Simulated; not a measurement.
SnS:

```
Sn S
1.0
     0.00000    2.90000    2.90000
     2.90000    0.00000    2.90000
     2.90000    2.90000    0.00000
Sn S
1 1
Cartesian
  2.9000 2.9000 2.9000
  0.0000 0.0000 0.0000
```

Measurements of this composition are mostly on another form, of space group No. 62.

- Program: an electronic-structure code
- Task: relaxation of cell and atoms
- Functional: HSE03
- Potentials or basis: built-in PAW
- Cutoff: 420 eV (not typed: the program's choice for these potentials)
- k mesh: 4 × 4 × 4
- Occupations: fermi-dirac, width 0.05 eV
- Spin: no spin polarisation

At the start: volume 24.39 Å³/atom.

Question: How do energy, volume and symmetry change on relaxing?

Answer: It ends after 4 steps and the volume is 23.76 Å³/atom (-2.6 %); space group Fm-3m (No. 225, to 0.05 Å).

Step by step:
```csv
step,energy change (eV),largest force (eV/Å),volume (Å³)
1,0.0000,0.0000,48.78
2,-0.0048,0.0000,46.81
3,-0.0065,0.0000,47.51
4,-0.0063,0.0000,47.51
```

Final structure:
```xyz
2
Lattice="0.0000 2.8747 2.8747 2.8747 0.0000 2.8747 2.8747 2.8747 0.0000" Properties=species:S:1:pos:R:3 pbc="T T T"
Sn    2.8747    2.8747    2.8747
S     0.0000    0.0000    0.0000
```

Caveat: the k mesh is coarse (spacing up to 0.47 Å⁻¹), so the values aren't converged, least of all with exact exchange; the plane-wave basis is chosen anew once the cell has moved, so the energies of steps on either side of that aren't comparable; the PAW data sets come from PBE, with cores solved anew for the run's functional, which leaves a small shift of forces and pressure.

Time and hardware: the HSE03 cell relaxation behind this (2 atoms in its input) took 86 s of wall time on one NVIDIA H100 GPU, with 2 threads of AMD EPYC 7R13 (Zen 3). The host was shared, so the time is rough. The program was a development build.
